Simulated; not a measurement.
# As on a Hf site in HfO2, calculated

Level of theory: PBE, collinear spin where a state has unpaired electrons to hold, scalar-relativistic; plane waves to 420 eV (PAW set soft_2), k-mesh 2×2×2 shifted by half a step.

The relaxed host crystal (Kohn–Sham gap 4.04 eV over the whole zone):

```cif
data_structure
_symmetry_space_group_name_H-M 'P 1'
_symmetry_Int_Tables_number 1
_cell_length_a 5.1609
_cell_length_b 5.2121
_cell_length_c 5.3519
_cell_angle_alpha 90.000
_cell_angle_beta 99.666
_cell_angle_gamma 90.000
_cell_volume 141.92
loop_
_atom_site_label
_atom_site_type_symbol
_atom_site_fract_x
_atom_site_fract_y
_atom_site_fract_z
_atom_site_occupancy
Hf1 Hf 0.27573 0.45706 0.70837 1
Hf2 Hf 0.72427 0.95706 0.79163 1
Hf3 Hf 0.72427 0.54294 0.29163 1
Hf4 Hf 0.27573 0.04294 0.20837 1
O1 O 0.44918 0.74279 0.97665 1
O2 O 0.55082 0.24279 0.52335 1
O3 O 0.55082 0.25721 0.02335 1
O4 O 0.44918 0.75721 0.47665 1
O5 O 0.06712 0.32865 0.34842 1
O6 O 0.93288 0.82865 0.15158 1
O7 O 0.93288 0.67135 0.65158 1
O8 O 0.06712 0.17135 0.84842 1
```

Supercell of 24 atoms, rows of the matrix [[-1,0,-1],[1,1,0],[1,-1,0]] times the cell vectors; As on a Hf site at (0.276, 0.457, 0.708) in fractions of the cell above. Atoms are relaxed at the host's cell; charged cells sit in a uniform background. The cell loses 1 of its 8 Hf, so this is a heavily doped crystal.

Nearest atoms to the As atom: in the perfect crystal O 2.05 Å, O 2.07 Å, O 2.15 Å, O 2.16 Å, O 2.17 Å, O 2.27 Å, O 2.27 Å; charge +1: O 1.80 Å, O 1.80 Å, O 1.88 Å, O 1.90 Å, O 1.92 Å, O 2.33 Å, O 2.91 Å; charge 0: O 1.82 Å, O 1.82 Å, O 1.83 Å, O 2.31 Å, O 2.49 Å, O 2.49 Å, O 2.74 Å.

```tsv
charge	moment of the cell (μB)	moment on As (μB)	gap of the cell on the mesh (eV)	carriers
+1	0.00	0.00	2.83	none in the bands
0	1.00	0.12	0.42	none in the bands
```

On this mesh the host's own supercell has a gap of 4.31 eV.

Formation energy of the neutral defect: 8.24 eV, taking atoms from and to the elements' standard states (no corrections for gases), so it belongs to those chemical potentials alone.

Caveats: semilocal functionals make gaps too small, which shifts levels too; small supercell, so energies and levels can be off by tenths of an eV; only one start was made, so other minima are possible.

Arsenic is too small for the Hf site and draws in only some of the surrounding oxygens. In the positive cell, five short As–O contacts of 1.80–1.92 Å fit As(V) with an empty 4s shell. The gap, well below the host's on the same mesh, suggests an empty As 4s–O 2p antibonding state beneath the conduction band.

Adding an electron leaves only three short contacts, as expected if it fills antibonding character and pushes oxygens away. This one-sided geometry resembles As(III) with a lone pair, which would require a compensating hole on oxygen. The small As moment is compatible with that, but also with As(IV) whose unpaired electron is spread over As–O antibonding orbitals, so the oxidation state remains open.

The large formation energy partly reflects the cost of returning strongly oxide-bound Hf to the metal; a lower Hf chemical potential, as under oxygen-rich conditions, would reduce it. The neutral cell has no carriers in the bands and relaxes strongly around the added electron, which points to a deep rather than a shallow donor; without a formation energy for the positive state, the exact position of the donor level is not given.

Cost: 7 of the runs behind this took 2.1 s to 3.2 min of wall time each (median 25 s), on 8 threads of Arm Neoverse V2. For example: PBE single point (24 atoms), 2.1 s; PBE cell relaxation (2 runs, 12 atoms), 25 s each; PBE relaxation (2 runs, 24 atoms), 54 to 89 s each; PBE phonon run, 3.2 min. Launch command: `dft run input.yaml --threads 8 --pin off --max-ram 16384MiB --backend cpu --events-out ev --progress --plain --runs-dir out`. This isn't a like-for-like benchmark. The machines were shared with other jobs. The program was a development build.
